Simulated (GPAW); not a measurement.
# ZrH (P4_2/mmc) in GPAW: convergence with density grid spacing (A)

Aim: find how far density grid spacing (A) must go before the results for ZrH settle, at PBE. This setting moves, with any that are tied to it; all else stays.

Everything below comes from runs of GPAW 26.7.0. Logs are shortened: lines on timing, memory, paths and dates and some standing lists are left out, and cuts for length are marked. The log counts tension as positive stress, the text compression.

## 1. The crystal as given

It takes space group P4_2/mmc (No. 131, tetragonal). The conventional cell has a = 3.243 Å, b = 3.243 Å, c = 4.948 Å, α = 90.00°, β = 90.00°, γ = 90.00°. Around Zr (site symmetry mmm) lie 4 H at 2.04 Å. Around H (site symmetry -4m2) lie 4 Zr at 2.04 Å.

## 2. With density grid spacing (A) 0.24

The input, run.py:

```python
from ase.dft.bandgap import bandgap
from ase.io import read, write
from ase.units import GPa
from gpaw import GPAW, PW

atoms = read('POSCAR')

calc = GPAW(mode=PW(600),
            h=0.24,
            xc='PBE',
            kpts={'size': (6, 6, 4), 'gamma': True},
            occupations={'name': 'fermi-dirac', 'width': 0.05},
            nbands=28,
            convergence={'density': 1e-05, 'energy': 1e-05},
            maxiter=100,
            txt='gpaw.txt')
atoms.calc = calc
energy = atoms.get_potential_energy()
forces = atoms.get_forces()
stress = atoms.get_stress()
calc.write('gs.gpw')
write('result.traj', atoms)
print(f'Energy: {energy:.6f} eV')
print('Forces (eV/A):')
print(forces.round(4))
print('Stress (GPa):', (stress / GPa).round(3))
print('Fermi level:', round(calc.get_fermi_level(), 4), 'eV')
print(f'Gap: {bandgap(calc)[0]:.4f} eV, direct: {bandgap(calc, direct=True)[0]:.4f} eV')
```

The input, POSCAR:

```
ZrH
1.0
    3.2427916985      0.0000000000      0.0000000000
    0.0000000000      3.2427916985      0.0000000000
    0.0000000000      0.0000000000      4.9480000000
Zr H
2 2
Direct
    0.5000000000      0.0000000000      0.5000000000
    0.0000000000      0.5000000000      0.0000000000
    0.0000000000      0.0000000000      0.2500000000
    0.0000000000      0.0000000000      0.7500000000
```

Potentials or basis: GPAW PAW data sets (gpaw-data 1.2.1), pw.

Run with:

```
$ OMP_NUM_THREADS=1 python run.py
```

gpaw.txt:

```text
__  _  _
 | _ |_)|_||  |
 |__||  | ||/\| - 26.7.0

Input parameters:
  mode=PW(ecut=600.0),
  convergence={'density': 1e-05, 'energy': 1e-05},
  h=0.24,
  kpts=MonkhorstPack(size=(6, 6, 4), gamma=True),
  maxiter=100,
  nbands=28,
  occupations=Occupations(name='fermi-dirac', width=0.05),
  xc=XC(name='PBE')

Diagonalizing LCAO Hamiltonian
Converting LCAO to pw mode
   .-------.
  /|       |
 * |       |
 | |       |
 H |       |
 | | Zr    |
 H .-------.
 |/r      /
 *-------*

Atoms  # Å, Bohr magnetons
|   | symbol |        x |        y |        z |    initial magnetic moments |
|---|--------|----------|----------|----------|-----------------------------|
| 0 |     Zr | 1.621396 | 0.000000 | 2.474000 | ( 0.0000,  0.0000,  0.0000) |
| 1 |     Zr | 0.000000 | 1.621396 | 0.000000 | ( 0.0000,  0.0000,  0.0000) |
| 2 |      H | 0.000000 | 0.000000 | 1.237000 | ( 0.0000,  0.0000,  0.0000) |
| 3 |      H | 0.000000 | 0.000000 | 3.711000 | ( 0.0000,  0.0000,  0.0000) |

Unit cell  # Å
| periodic |        x |        y |        z |  lengths |    angles |
|----------|----------|----------|----------|----------|-----------|
|      yes | 3.242792 | 0.000000 | 0.000000 | 3.242792 | 90.000000 |
|      yes | 0.000000 | 3.242792 | 0.000000 | 3.242792 | 90.000000 |
|      yes | 0.000000 | 0.000000 | 4.948000 | 4.948000 | 90.000000 |

Number of symmetries: 8
Symmetry operations  # r_c * U_cc + t_c -> r_c
|   | kind |            matrix            |
|---|------|------------------------------|
| 0 |  E   |  1, 0, 0,  0, 1, 0,  0, 0, 1 |
| 1 |  σ   |  1, 0, 0,  0, 1, 0,  0, 0,-1 |
| 2 |  σ   |  1, 0, 0,  0,-1, 0,  0, 0, 1 |
| 3 |  C2  |  1, 0, 0,  0,-1, 0,  0, 0,-1 |
| 4 |  σ   | -1, 0, 0,  0, 1, 0,  0, 0, 1 |
| 5 |  C2  | -1, 0, 0,  0, 1, 0,  0, 0,-1 |
| 6 |  C2  | -1, 0, 0,  0,-1, 0,  0, 0, 1 |
| 7 |  i   | -1, 0, 0,  0,-1, 0,  0, 0,-1 |

BZ-sampling:
  Number of BZ points: 144
  Number of IBZ points: 48

  Monkhorst-Pack size: [6, 6, 4]
  Monkhorst-Pack shift: [0.08333333333333333, 0.08333333333333333, 0.125]

K-points  # in reciprocal-cell coordinates
|     |                                coordinates |     weight |
|-----|--------------------------------------------|------------|
|   0 | (  0.00000000,   0.00000000,   0.00000000) | 0.00694444 |
|   1 | (  0.00000000,   0.00000000,   0.25000000) | 0.01388889 |
|   2 | (  0.00000000,   0.00000000,   0.50000000) | 0.00694444 |
|   3 | (  0.00000000,   0.16666667,   0.00000000) | 0.01388889 |
|   4 | (  0.00000000,   0.16666667,   0.25000000) | 0.02777778 |
|   5 | (  0.00000000,   0.16666667,   0.50000000) | 0.01388889 |
|   6 | (  0.00000000,   0.33333333,   0.00000000) | 0.01388889 |
|   7 | (  0.00000000,   0.33333333,   0.25000000) | 0.02777778 |
|   8 | (  0.00000000,   0.33333333,   0.50000000) | 0.01388889 |
|   9 | (  0.00000000,   0.50000000,   0.00000000) | 0.00694444 |
| ... |                                            |            |
|  47 | (  0.50000000,   0.50000000,   0.50000000) | 0.00694444 |

Plane wave coefficients: 1771
Cutoff: 600.0 eV

Spin-components: 1 (collinear spins)
Bands:           28
Projectors:      18
Spin-degeneracy: 2
Datatype:        complex128

Parallelization:
  kpt:    1
  domain: 1
  band:   1

Density:
  Valence electrons: 26.0
  Components: 1
  Grid points: [14 14 21]
  Charge: 0.0  # |e|

Potential:
  Grid points: [14 14 21]

species:
  Zr:
    name:    Zirconium
    Z:       40.0
    valence: 12
    core:    28
    charge:  0.0  # [|e|]
    compensation charges:
      type: gauss
      rc: 0.40  # [Å]
      lmax: 2
    cutoffs:
      filter: 2.39  # [Å]
      core: 1.59  # [Å]
    projectors
    | kind |    occ | energy [eV] | rcut [Å] |
    |------|--------|-------------|----------|
    |   4s |  2.000 |     -54.478 |    1.323 |
    |   5s |  2.000 |      -4.438 |    1.323 |
    |   4p |  6.000 |     -32.467 |    1.334 |
    |   5p |  0.000 |      -1.470 |    1.334 |
    |   4d |  2.000 |      -3.600 |    1.244 |
    |    d |        |      23.611 |    1.244 |

    Using partial waves for Zr as LCAO basis

  H:
    name:    Hydrogen
    Z:       1.0
    valence: 1
    core:    0
    charge:  0.0  # [|e|]
    compensation charges:
      type: gauss
      rc: 0.15  # [Å]
      lmax: 2
    cutoffs:
      filter: 0.85  # [Å]
      core: 0.53  # [Å]
    projectors
    | kind |    occ | energy [eV] | rcut [Å] |
    |------|--------|-------------|----------|
    |   1s |  1.000 |      -6.494 |    0.476 |
    |    s |        |      20.717 |    0.476 |
    |    p |        |       0.000 |    0.476 |

    Using partial waves for H as LCAO basis

Reference energy: -195812.122795  # eV

eigensolver:
  PPCG
  Converge bands: occupied
  niter=2

density mixing:
  MSR1-Mixer
  Pratt-step length: 0.05
  Maximum mixing coefficient: 0.75
  Old densities: 10
  SVD Regularization: 0.005
  Good broyden scale: 1.0
  Trust region scale: 1.0
  Backstep threshold: 4.0
  History deletion threshold: 6.0
  Fourier metric: weight=20.0, sigma=0.015

occupation numbers:
  Fermi-Dirac:
    width: 0.0500  # eV

poisson solver:
  ecut: 4800.0  # eV

xc functional:
  name: PBE with 2 nearest neighbor stencil

convergence criteria:
- Maximum integral of absolute [dens]ity change: 1e-05 electrons / valence electron
- Maximum [total energy] change in last 3 cyles: 1e-05 eV / valence electron
- Maximum integral of absolute [eigenst]ate change: 4e-08 eV^2 / valence electron
maximum number of iterations: 100

SCF iterations
|iter     | |      energy | eigst |  dens |
|---------|-|-------------|-------|-------|
|iter:   1| |  -24.389443 | +0.16 |       |
|iter:   2| |  -24.215133 | -1.61 | -1.14 |
|iter:   3| |  -23.337287 | -1.21 | -1.17 |
|iter:   4| |  -23.336290 | -2.79 | -1.83 |
|iter:   5| |  -23.337644 | -4.05 | -2.25 |
|iter:   6| |  -23.337716 | -5.40 | -3.07 |
|iter:   7| |  -23.337706c| -5.98 | -3.36 |
|iter:   8| |  -23.337700c| -6.65 | -3.56 |
|iter:   9| |  -23.337700c| -7.72c| -4.69 |
|iter:  10| |  -23.337700c| -8.06c| -5.15c|

Converged in 10 steps
Energy contributions relative to reference atoms: (reference = -195812.122795)

Energy contributions:
  Kinetic:          14.449561
  Coulomb:         -17.309932
  Zero:              0.665696
  External:          0.000000
  Xc:              -21.133141
  Entropy:          -0.019766
  Spinorbit:         0.000000
  ----------------------------
  Free energy:     -23.347584
  Extrapolated:    -23.337700

dipole moment: (-15.003934, -15.003916, -18.039235)  # |e|*Ang

Fermi level: 8.599
Eigenvalues  # (at kpt = [0.000, 0.000, 0.000])
| band index |      eig [eV] | occ [0-2] |
|------------|---------------|-----------|
|          0 |       -40.297 |     2.000 |
|        ... |               |           |
|          4 |       -18.181 |     2.000 |
|          5 |       -17.984 |     2.000 |
|          6 |       -17.954 |     2.000 |
|          7 |       -17.954 |     2.000 |
|          8 |         0.119 |     2.000 |
|          9 |         5.072 |     2.000 |
[... 8 lines left out ...]
|         18 |        13.347 |     0.000 |
|         19 |        13.347 |     0.000 |
|        ... |               |           |
|         27 |        22.863 |     0.000 |

No gap
No difference between direct/indirect transitions

Forces  # eV/Ang
|       x |       y |        z |
|---------|---------|----------|
| 0.00000 | 0.00000 |  0.00000 |  # Zr   0
| 0.00000 | 0.00000 |  0.00000 |  # Zr   1
| 0.00000 | 0.00000 |  0.00130 |  # H    2
| 0.00000 | 0.00000 | -0.00130 |  # H    3

Stress tensor  # eV/Ang^3
|         x |         y |         z |
|-----------|-----------|-----------|
| -0.000748 |  0.000000 |  0.000000 |
|  0.000000 | -0.000750 |  0.000000 |
|  0.000000 |  0.000000 | -0.007284 |

# Writing to gs.gpw (mode='')
```

stdout:

```text
Energy: -23.337700 eV
Forces (eV/A):
[[ 0.      0.      0.    ]
 [ 0.      0.      0.    ]
 [ 0.      0.      0.0013]
 [ 0.      0.     -0.0013]]
Stress (GPa): [-0.12  -0.12  -1.167  0.     0.     0.   ]
Fermi level: 8.5989 eV
Gap: 0.0000 eV, direct: 0.0000 eV
```

Wall time 28 s (1 thread of Arm Neoverse V1, shared host); peak memory 0.19 GiB.

What came out:

| Item | Value |
| --- | --- |
| Free energy | -23.3476 eV |
| Pressure | 0.5 GPa |
| Band gap on the k mesh | none (metal or under the smearing width) |

## 3. With density grid spacing (A) 0.2

Changes to run.py since step 2:

```diff
@@ -8,3 +8,3 @@
 calc = GPAW(mode=PW(600),
-            h=0.24,
+            h=0.2,
             xc='PBE',
```

POSCAR is that of step 2.

Potentials or basis: GPAW PAW data sets (gpaw-data 1.2.1), pw.

Run with:

```
$ OMP_NUM_THREADS=1 python run.py
```

It took 38 s on 1 thread of Arm Neoverse V1, shared host; peak memory 0.19 GiB.

Results:

- Free energy: -23.3461 eV
- Pressure: 0.4 GPa
- Band gap on the k mesh: none (metal or under the smearing width)

## 4. With density grid spacing (A) 0.17

Changes to run.py since step 3:

```diff
@@ -8,3 +8,3 @@
 calc = GPAW(mode=PW(600),
-            h=0.2,
+            h=0.17,
             xc='PBE',
```

POSCAR is that of step 3.

Run with:

```
$ OMP_NUM_THREADS=1 python run.py
```

Run time: 36 s. Hardware: 1 thread of Arm Neoverse V1, shared host; peak memory 0.19 GiB.

What came out:

* Free energy: -23.3462 eV
* Pressure: 0.4 GPa
* Band gap on the k mesh: none (metal or under the smearing width)

## 5. With density grid spacing (A) 0.15

Changes to run.py since step 4:

```diff
@@ -8,3 +8,3 @@
 calc = GPAW(mode=PW(600),
-            h=0.17,
+            h=0.15,
             xc='PBE',
```

POSCAR is that of step 4.

Run with:

```
$ OMP_NUM_THREADS=1 python run.py
```

Run time: 64 s. Hardware: 1 thread of Arm Neoverse V1, shared host; peak memory 0.21 GiB.

It converged, with:

| Quantity | Value |
| --- | --- |
| Free energy | -23.3464 eV |
| Pressure | 0.4 GPa |
| Band gap on the k mesh | none (metal or under the smearing width) |

## 6. With density grid spacing (A) 0.13

Changes to run.py since step 5:

```diff
@@ -8,3 +8,3 @@
 calc = GPAW(mode=PW(600),
-            h=0.15,
+            h=0.13,
             xc='PBE',
```

POSCAR is that of step 5.

Potentials or basis: GPAW PAW data sets (gpaw-data 1.2.1), pw.

Run with:

```
$ OMP_NUM_THREADS=1 python run.py
```

It took 57 s on 1 thread of Arm Neoverse V1, shared host; peak memory 0.22 GiB.

The run converged. Its results:

```
Free energy            : -23.3464 eV
Pressure               : 0.4 GPa
Band gap on the k mesh : none (metal or under the smearing width)
```

## 7. With density grid spacing (A) 0.11

Changes to run.py since step 6:

```diff
@@ -8,3 +8,3 @@
 calc = GPAW(mode=PW(600),
-            h=0.13,
+            h=0.11,
             xc='PBE',
```

POSCAR is that of step 6.

Run with:

```
$ OMP_NUM_THREADS=1 python run.py
```

Run time: 1.9 min. Hardware: 1 thread of Arm Neoverse V1, shared host; peak memory 0.27 GiB.

It converged, with:

* Free energy: -23.3465 eV
* Pressure: 0.4 GPa
* Band gap on the k mesh: none (metal or under the smearing width)

## 8. With density grid spacing (A) 0.09

Changes to run.py since step 7:

```diff
@@ -8,3 +8,3 @@
 calc = GPAW(mode=PW(600),
-            h=0.11,
+            h=0.09,
             xc='PBE',
```

POSCAR is that of step 7.

Run with:

```
$ OMP_NUM_THREADS=1 python run.py
```

Wall time 3.1 min (1 thread of Arm Neoverse V1, shared host); peak memory 0.4 GiB.

The run converged. Its results:

```
Free energy            : -23.3465 eV
Pressure               : 0.4 GPa
Band gap on the k mesh : none (metal or under the smearing width)
```

## 9. Result

| density grid spacing (A) | energy less the tightest run, at zero smearing (meV/atom) | SCF cycles | CPU time (s) | peak memory (GiB) |
| --- | --- | --- | --- | --- |
| 0.24 | -0.27 | 10 | 28 | 0.19 |
| 0.2 | 0.10 | 10 | 38 | 0.19 |
| 0.17 | 0.07 | 9 | 36 | 0.19 |
| 0.15 | 0.03 | 10 | 64 | 0.21 |
| 0.13 | 0.02 | 9 | 57 | 0.22 |
| 0.11 | 0.01 | 11 | 120 | 0.27 |
| 0.09 | 0.00 | 9 | 190 | 0.4 |

Against the tightest run, the energy stays within 1 meV/atom from 0.24 on. The tightest run that finished is the yardstick and may itself not be fully converged.
